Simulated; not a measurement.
**GdTaO4**

Level of theory: DFT, PBE+U (U_eff = 6 eV on Gd 4f), scalar-relativistic, collinear spin; plane waves to 420 eV with PAW datasets, 4×4×4 k-mesh, Gaussian smearing of 0.05 eV. The datasets are the program's generated set soft_2.

```
Gd Ta O
1.0
     5.16772    0.00000    0.60686
     0.00000    5.58853    0.00000
     0.00095    0.00000    5.39445
Gd Ta O
2 2 8
Direct
  0.50000 0.23324 0.25000
  0.50000 0.76676 0.75000
  0.00000 0.68950 0.25000
  0.00000 0.31050 0.75000
  0.22767 0.56528 0.49530
  0.77233 0.56528 0.00470
  0.77233 0.43472 0.50470
  0.22767 0.43472 0.99530
  0.24746 0.90892 0.10537
  0.75254 0.90892 0.39463
  0.75254 0.09108 0.89463
  0.24746 0.09108 0.60537
```

The chain of runs began from a cell as deposited in COD, expanded in volume. The relaxed cell keeps the space group but stands far from the database's in volume, proportions or bond lengths, so the results may not describe the measured structure. The database's entry of this formula in the relaxed cell's space group, P2/c, has axes of 5.168 × 5.356 × 5.506 Å and 12.61 Å³/atom (1981), the relaxed one 5.203 × 5.394 × 5.589 Å and 12.98.

Magnetic state: ferromagnetic, site spin moments Gd 6.87 μB.

The cell above was scaled in volume, and shape and atoms were relaxed at each volume within its symmetry. Energies are counted from the cell above.

Cell and atoms are those of this level's equilibrium.

```json
{"V (Å³/atom)": "12.46", "ΔE (meV/atom)": "9.6", "P (GPa)": "6.2", "gap on the mesh (eV)": "4.08", "largest moment (μB)": "6.86"}
{"V (Å³/atom)": "12.72", "ΔE (meV/atom)": "2.3", "P (GPa)": "2.9", "gap on the mesh (eV)": "4.07", "largest moment (μB)": "6.87"}
{"V (Å³/atom)": "12.98", "ΔE (meV/atom)": "0.0", "P (GPa)": "0.0", "gap on the mesh (eV)": "4.07", "largest moment (μB)": "6.87"}
{"V (Å³/atom)": "13.24", "ΔE (meV/atom)": "2.0", "P (GPa)": "-2.4", "gap on the mesh (eV)": "4.07", "largest moment (μB)": "6.87"}
{"V (Å³/atom)": "13.50", "ΔE (meV/atom)": "7.5", "P (GPa)": "-4.3", "gap on the mesh (eV)": "4.10", "largest moment (μB)": "6.87"}
{"V (Å³/atom)": "13.89", "ΔE (meV/atom)": "20.2", "P (GPa)": "-6.0", "gap on the mesh (eV)": "4.13", "largest moment (μB)": "6.87"}
{"V (Å³/atom)": "14.28", "ΔE (meV/atom)": "36.9", "P (GPa)": "-7.8", "gap on the mesh (eV)": "4.15", "largest moment (μB)": "6.87"}
```

(1) Can a bulk modulus be trusted from these points?

Answer:

(1) No. The energies are smooth (scatter 0.05 meV/atom), but the fit's B0′ of 10.0 is out of the usual range: the curve is too flat or too lopsided over this range, or mesh noise enters, and a third-order form can't fix it.

Scalar-relativistic only: spin–orbit splittings of the heavy atoms' levels are missing. The run wasn't fully tested for a lower electronic state. Site moments are of spin, integrated over atomic spheres.

Run times: 7 of the runs behind this (inputs of 12 atoms) needed 79 s to 3.8 min of wall time each (median 2.2 min), on 4 threads of Arm Neoverse V2. Launch command: `dft run input.yaml --threads 4 --pin off --max-ram 8192MiB --backend cpu --events-out ev --progress --plain --runs-dir out`. The hosts were shared, so the times are rough. The program was a development build.
